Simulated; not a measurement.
**CaLa4Si3O13: further runs on the relaxed cell**

An exercise on one series of results from a longer session: the logs are not shown, and one member is left open.

Program: an electronic-structure code. Level of theory: DFT PBE, scalar-relativistic, plane waves, PAW. These are calculated values, not measurements.

### The starting structure

It takes space group P6_3 (No. 173, hexagonal). The conventional cell has a = 9.734 Å, b = 9.734 Å, c = 7.175 Å, α = 90.00°, β = 90.00°, γ = 120.00°. Around Ca (site symmetry 3) lie 6 O at 2.39 to 2.45 Å. La (site symmetry 3) has 9 O at 2.53 to 2.72 Å as nearest neighbours. La (site symmetry 1) is surrounded by 6 O at 2.33 to 2.66 Å. Si (site symmetry 1) is surrounded by 4 O at 1.63 to 1.65 Å. O (site symmetry 1) has 1 Si at 1.65 Å as nearest neighbours. Around O (site symmetry 1) lie 1 Si at 1.64 Å. O (site symmetry 3) has 3 La at 2.33 Å as nearest neighbours. Only part of the 9 independent sites is listed.

Structure file:

```
CELL_PARAMETERS angstrom
9.73405 0.00000 0.00000
-4.86703 8.42994 0.00000
0.00000 0.00000 7.17471
ATOMIC_POSITIONS crystal
Ca 0.33333 0.66667 0.99305
Ca 0.66667 0.33333 0.49305
La 0.66667 0.33333 0.99462
La 0.33333 0.66667 0.49462
La 0.24311 0.23226 0.24693
La 0.76774 0.01084 0.24693
La 0.98916 0.75689 0.24693
La 0.75689 0.76774 0.74693
La 0.23226 0.98916 0.74693
La 0.01084 0.24311 0.74693
Si 0.37314 0.97086 0.24817
Si 0.02914 0.40228 0.24817
Si 0.59772 0.62686 0.24817
Si 0.62686 0.02914 0.74817
Si 0.97086 0.59772 0.74817
Si 0.40228 0.37314 0.74817
O 0.24592 0.92745 0.07527
O 0.07255 0.31848 0.07527
O 0.68152 0.75408 0.07527
O 0.75408 0.07255 0.57527
O 0.92745 0.68152 0.57527
O 0.31848 0.24592 0.57527
O 0.73905 0.10051 0.93619
O 0.89949 0.63854 0.93619
O 0.36146 0.26095 0.93619
O 0.26095 0.89949 0.43619
O 0.10051 0.36146 0.43619
O 0.63854 0.73905 0.43619
O 0.46834 0.87178 0.23069
O 0.12822 0.59655 0.23069
O 0.40345 0.53166 0.23069
O 0.53166 0.12822 0.73069
O 0.87178 0.40345 0.73069
O 0.59655 0.46834 0.73069
O 0.00000 0.00000 0.28029
O 0.00000 0.00000 0.78029
O 0.49045 0.16305 0.25677
O 0.83695 0.32739 0.25677
O 0.67261 0.50955 0.25677
O 0.50955 0.83695 0.75677
O 0.16305 0.67261 0.75677
O 0.32739 0.49045 0.75677
```

It goes back to an entry of the Materials Project, which need not be the stable form.

This cell was relaxed beforehand with the same method: volume 14.02 Å³/atom, gap on the mesh 4.55 eV.

Set-up of the first run:

The input, input.yaml:

```yaml
crystal:
  lattice:
    - [9.7340537234, 0.0, 0.0]
    - [-4.8670268617, 8.4299378063, 0.0]
    - [0.0, 0.0, 7.1747148893]
  atoms:
    - { symbol: Ca, position: [0.3333333333, 0.6666666667, 0.9930515391] }
    - { symbol: Ca, position: [0.6666666667, 0.3333333333, 0.4930515391] }
    - { symbol: La, position: [0.6666666667, 0.3333333333, -0.0053785101] }
    - { symbol: La, position: [0.3333333333, 0.6666666667, 0.4946214899] }
    - { symbol: La, position: [0.2431083102, 0.2322644202, 0.2469259836] }
    - { symbol: La, position: [0.7677355798, 0.0108438899, 0.2469259836] }
    - { symbol: La, position: [0.9891561101, 0.7568916898, 0.2469259836] }
    - { symbol: La, position: [0.7568916898, 0.7677355798, 0.7469259836] }
    - { symbol: La, position: [0.2322644202, 0.9891561101, 0.7469259836] }
    - { symbol: La, position: [0.0108438899, 0.2431083102, 0.7469259836] }
    - { symbol: Si, position: [0.3731433441, 0.9708611273, 0.2481725231] }
    - { symbol: Si, position: [0.0291388727, 0.4022822168, 0.2481725231] }
    - { symbol: Si, position: [0.5977177832, 0.6268566559, 0.2481725231] }
    - { symbol: Si, position: [0.6268566559, 0.0291388727, 0.7481725231] }
    - { symbol: Si, position: [0.9708611273, 0.5977177832, 0.7481725231] }
    - { symbol: Si, position: [0.4022822168, 0.3731433441, 0.7481725231] }
    - { symbol: O, position: [0.2459247395, 0.9274489046, 0.0752713968] }
    - { symbol: O, position: [0.0725510954, 0.3184758349, 0.0752713968] }
    - { symbol: O, position: [0.6815241651, 0.7540752605, 0.0752713968] }
    - { symbol: O, position: [0.7540752605, 0.0725510954, 0.5752713968] }
    - { symbol: O, position: [0.9274489046, 0.6815241651, 0.5752713968] }
    - { symbol: O, position: [0.3184758349, 0.2459247395, 0.5752713968] }
    - { symbol: O, position: [0.7390451015, 0.1005054146, 0.9361928085] }
    - { symbol: O, position: [0.8994945854, 0.6385396869, 0.9361928085] }
    - { symbol: O, position: [0.3614603131, 0.2609548985, 0.9361928085] }
    - { symbol: O, position: [0.2609548985, 0.8994945854, 0.4361928085] }
    - { symbol: O, position: [0.1005054146, 0.3614603131, 0.4361928085] }
    - { symbol: O, position: [0.6385396869, 0.7390451015, 0.4361928085] }
    - { symbol: O, position: [0.4683379369, 0.8717839076, 0.2306918564] }
    - { symbol: O, position: [0.1282160924, 0.5965540293, 0.2306918564] }
    - { symbol: O, position: [0.4034459707, 0.5316620631, 0.2306918564] }
    - { symbol: O, position: [0.5316620631, 0.1282160924, 0.7306918564] }
    - { symbol: O, position: [0.8717839076, 0.4034459707, 0.7306918564] }
    - { symbol: O, position: [0.5965540293, 0.4683379369, 0.7306918564] }
    - { symbol: O, position: [0.0, 0.0, 0.2802869866] }
    - { symbol: O, position: [0.0, 0.0, 0.7802869866] }
    - { symbol: O, position: [0.490445246, 0.1630507356, 0.2567667597] }
    - { symbol: O, position: [0.8369492644, 0.3273945105, 0.2567667597] }
    - { symbol: O, position: [0.6726054895, 0.509554754, 0.2567667597] }
    - { symbol: O, position: [0.509554754, 0.8369492644, 0.7567667597] }
    - { symbol: O, position: [0.1630507356, 0.6726054895, 0.7567667597] }
    - { symbol: O, position: [0.3273945105, 0.490445246, 0.7567667597] }
basis:
  ecutwfc: 420
kpoints:
  mp_grid: { grid: [3, 3, 4] }
hamiltonian:
  xc: pbesol
scf:
  occupations: { method: gaussian, width: 0.02 }
output:
  forces: true
  stress: true
  eigenvalues: true
relax:
  adjacent_minimum: "off"
  f_tol: 0.005
  max_steps: 50
  cell: { stress_tol: 0.05 }
```

The run is started by

```bash
$ dft run input.yaml --threads 8 --pin off --max-ram 22528MiB --backend cpu --events-out ev --progress --plain --runs-dir out
```

Among the steps run: The cell under PBEsol; Relaxing with PBE+D3(BJ); Relaxing with LDA; The cell under r2SCAN.

One of the session's tables, all rows but one given; the rest of the session is left out.

It belongs to the step «Relaxed cells side by side». 

| functional | a (Å) | b (Å) | c (Å) | volume (Å³/atom) | gap on the mesh (eV) |
| --- | --- | --- | --- | --- | --- |
| PBE | 9.734 | 9.734 | 7.175 | 14.02 | 4.55 |
| PBEsol | ? | ? | ? | ? | ? |
| PBE+D3(BJ) | 9.651 | 9.651 | 7.132 | 13.70 | 4.67 |
| LDA | 9.495 | 9.495 | 7.045 | 13.10 | 4.74 |
| r2SCAN | 9.652 | 9.652 | 7.143 | 13.72 | 5.26 |

**Question.** Estimate the row for PBEsol.

**Answer.** a (Å): 9.594; b (Å): 9.594; c (Å): 7.109; volume (Å³/atom): 13.49; gap on the mesh (eV): 4.68. In the column «a (Å)» it lies between LDA (9.495) and PBE+D3(BJ) (9.651).

Wall time of the runs with 42 atoms in the input, where recorded: PBE+D3(BJ) cell relaxation, 4.9 min; PBE cell relaxation, 5.5 min; LDA cell relaxation, 6.1 min; PBEsol cell relaxation, 6.2 min; r2SCAN cell relaxation, 6.6 min. They ran on 8 threads of Intel Xeon at 2.7 GHz. The times give a sense of scale, and aren't a controlled comparison. The hosts were shared, and the program was a development build.
